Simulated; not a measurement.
Bands of MgMnGe

```xyz
6
Lattice="3.9700 0.0000 0.0000 0.0000 3.9700 0.0000 0.0000 0.0000 6.5520" Properties=species:S:1:pos:R:3 pbc="T T T"
Mg    1.9850    0.0000    1.0634
Mg    0.0000    1.9850    5.4886
Mn    0.0000    0.0000    3.2760
Mn    1.9850    1.9850    3.2760
Ge    1.9850    0.0000    4.9029
Ge    0.0000    1.9850    1.6491
```

Atoms are numbered in the order listed.

The geometry is COD entry 1539680, unchecked; take it as a test cell.

Runs of this kind can end on a higher state of the open shell or of the magnetic order, so this needn't be the ground state of the method.

The calculation used DFT, PBE, all-electron LAPW, scalar-relativistic.

Sampling and basis: a Γ-centred 8×8×5 k mesh, Fermi–Dirac smearing of 0.03 eV, basis error target 0.5 meV/atom, spin-polarised from start moments Mn3 4, Mn4 4 μB, ending with a cell moment of 4.67 μB.

Points in fractions of the reciprocal vectors of this cell: Γ (0, 0, 0), X (0, 0.5, 0), M (0.5, 0.5, 0), Z (0, 0, 0.5), R (0, 0.5, 0.5), A (0.5, 0.5, 0.5). The path joins them by straight lines in the order Γ–X–M–Γ–Z–R–A–Z–X; legs that retrace an earlier one aren't tabulated. Energies are in eV from the Fermi level.

Problem. Metal or insulator at this level of theory?

Solution. No gap opens: metallic or semimetallic.

Problem. Tabulate bands 41 to 47 of the spin-down channel, counted from the lowest band of the run, along the path.

Solution. 
```json
{"k (1/Å)": "0.00", "point": "Γ", "band 41": "-1.17", "band 42": "-1.17", "band 43": "-1.15", "band 44": "-0.04", "band 45": "0.32", "band 46": "0.60", "band 47": "1.27"}
{"k (1/Å)": "0.20", "point": "", "band 41": "-1.74", "band 42": "-1.14", "band 43": "-1.08", "band 44": "0.01", "band 45": "0.36", "band 46": "0.63", "band 47": "1.20"}
{"k (1/Å)": "0.40", "point": "", "band 41": "-1.59", "band 42": "-1.09", "band 43": "-0.87", "band 44": "0.12", "band 45": "0.13", "band 46": "0.85", "band 47": "0.93"}
{"k (1/Å)": "0.59", "point": "", "band 41": "-1.40", "band 42": "-1.10", "band 43": "-0.50", "band 44": "0.07", "band 45": "0.25", "band 46": "0.49", "band 47": "0.91"}
{"k (1/Å)": "0.79", "point": "X", "band 41": "-1.22", "band 42": "-1.22", "band 43": "-0.03", "band 44": "-0.03", "band 45": "0.23", "band 46": "0.23", "band 47": "0.97"}
{"k (1/Å)": "0.99", "point": "", "band 41": "-1.53", "band 42": "-1.53", "band 43": "-0.30", "band 44": "-0.30", "band 45": "0.17", "band 46": "0.17", "band 47": "1.06"}
{"k (1/Å)": "1.19", "point": "", "band 41": "-2.20", "band 42": "-2.20", "band 43": "-0.83", "band 44": "-0.83", "band 45": "-0.17", "band 46": "-0.17", "band 47": "1.21"}
{"k (1/Å)": "1.38", "point": "", "band 41": "-2.12", "band 42": "-2.12", "band 43": "-1.44", "band 44": "-1.44", "band 45": "-0.58", "band 46": "-0.58", "band 47": "1.28"}
{"k (1/Å)": "1.58", "point": "M", "band 41": "-2.14", "band 42": "-2.14", "band 43": "-1.63", "band 44": "-1.63", "band 45": "-0.84", "band 46": "-0.84", "band 47": "1.25"}
{"k (1/Å)": "1.86", "point": "", "band 41": "-2.15", "band 42": "-1.77", "band 43": "-1.42", "band 44": "-0.99", "band 45": "-0.55", "band 46": "-0.38", "band 47": "1.33"}
{"k (1/Å)": "2.14", "point": "", "band 41": "-1.95", "band 42": "-1.61", "band 43": "-0.92", "band 44": "-0.26", "band 45": "0.08", "band 46": "0.19", "band 47": "1.25"}
{"k (1/Å)": "2.42", "point": "", "band 41": "-1.82", "band 42": "-1.41", "band 43": "-1.05", "band 44": "0.05", "band 45": "0.27", "band 46": "0.70", "band 47": "1.25"}
{"k (1/Å)": "2.70", "point": "Γ", "band 41": "-1.17", "band 42": "-1.17", "band 43": "-1.15", "band 44": "-0.04", "band 45": "0.32", "band 46": "0.60", "band 47": "1.27"}
{"k (1/Å)": "2.82", "point": "", "band 41": "-1.15", "band 42": "-1.09", "band 43": "-1.09", "band 44": "-0.18", "band 45": "0.35", "band 46": "0.52", "band 47": "1.28"}
{"k (1/Å)": "2.94", "point": "", "band 41": "-1.15", "band 42": "-0.91", "band 43": "-0.91", "band 44": "-0.49", "band 45": "0.41", "band 46": "0.43", "band 47": "1.30"}
{"k (1/Å)": "3.06", "point": "", "band 41": "-1.15", "band 42": "-0.75", "band 43": "-0.75", "band 44": "-0.74", "band 45": "0.38", "band 46": "0.47", "band 47": "1.33"}
{"k (1/Å)": "3.18", "point": "Z", "band 41": "-1.15", "band 42": "-0.82", "band 43": "-0.68", "band 44": "-0.68", "band 45": "0.36", "band 46": "0.50", "band 47": "1.35"}
{"k (1/Å)": "3.38", "point": "", "band 41": "-1.33", "band 42": "-1.09", "band 43": "-0.70", "band 44": "-0.70", "band 45": "0.37", "band 46": "0.73", "band 47": "1.25"}
{"k (1/Å)": "3.58", "point": "", "band 41": "-1.77", "band 42": "-0.89", "band 43": "-0.79", "band 44": "-0.55", "band 45": "0.16", "band 46": "0.93", "band 47": "0.93"}
{"k (1/Å)": "3.77", "point": "", "band 41": "-1.50", "band 42": "-0.97", "band 43": "-0.54", "band 44": "-0.34", "band 45": "-0.14", "band 46": "0.47", "band 47": "0.93"}
{"k (1/Å)": "3.97", "point": "R", "band 41": "-1.22", "band 42": "-1.22", "band 43": "-0.24", "band 44": "-0.24", "band 45": "-0.06", "band 46": "-0.06", "band 47": "0.98"}
{"k (1/Å)": "4.17", "point": "", "band 41": "-1.41", "band 42": "-1.41", "band 43": "-0.43", "band 44": "-0.43", "band 45": "-0.05", "band 46": "-0.05", "band 47": "1.06"}
{"k (1/Å)": "4.37", "point": "", "band 41": "-1.59", "band 42": "-1.59", "band 43": "-0.89", "band 44": "-0.89", "band 45": "-0.20", "band 46": "-0.20", "band 47": "1.15"}
{"k (1/Å)": "4.57", "point": "", "band 41": "-2.10", "band 42": "-2.10", "band 43": "-1.13", "band 44": "-1.13", "band 45": "-0.39", "band 46": "-0.39", "band 47": "1.22"}
{"k (1/Å)": "4.76", "point": "A", "band 41": "-2.63", "band 42": "-2.63", "band 43": "-1.15", "band 44": "-1.15", "band 45": "-0.46", "band 46": "-0.46", "band 47": "1.18"}
{"k (1/Å)": "5.04", "point": "", "band 41": "-2.00", "band 42": "-1.56", "band 43": "-1.13", "band 44": "-1.11", "band 45": "-0.36", "band 46": "-0.23", "band 47": "1.16"}
{"k (1/Å)": "5.32", "point": "", "band 41": "-2.04", "band 42": "-1.19", "band 43": "-0.95", "band 44": "-0.58", "band 45": "0.01", "band 46": "0.35", "band 47": "0.94"}
{"k (1/Å)": "5.60", "point": "", "band 41": "-1.62", "band 42": "-1.06", "band 43": "-1.05", "band 44": "-0.51", "band 45": "0.34", "band 46": "0.76", "band 47": "1.26"}
{"k (1/Å)": "5.88", "point": "Z", "band 41": "-1.15", "band 42": "-0.82", "band 43": "-0.68", "band 44": "-0.68", "band 45": "0.36", "band 46": "0.50", "band 47": "1.35"}
{"k (1/Å)": "6.11", "point": "", "band 41": "-1.35", "band 42": "-1.09", "band 43": "-0.76", "band 44": "-0.63", "band 45": "0.39", "band 46": "0.71", "band 47": "1.24"}
{"k (1/Å)": "6.35", "point": "", "band 41": "-1.69", "band 42": "-0.95", "band 43": "-0.85", "band 44": "-0.28", "band 45": "0.26", "band 46": "0.89", "band 47": "0.93"}
{"k (1/Å)": "6.58", "point": "", "band 41": "-1.42", "band 42": "-1.08", "band 43": "-0.51", "band 44": "0.01", "band 45": "0.21", "band 46": "0.48", "band 47": "0.92"}
{"k (1/Å)": "6.81", "point": "X", "band 41": "-1.22", "band 42": "-1.22", "band 43": "-0.03", "band 44": "-0.03", "band 45": "0.23", "band 46": "0.23", "band 47": "0.97"}
```

Time and hardware: the run behind this (6 atoms in its input) took 3.2 min on 2 threads (processor not recorded). The program was a development build.
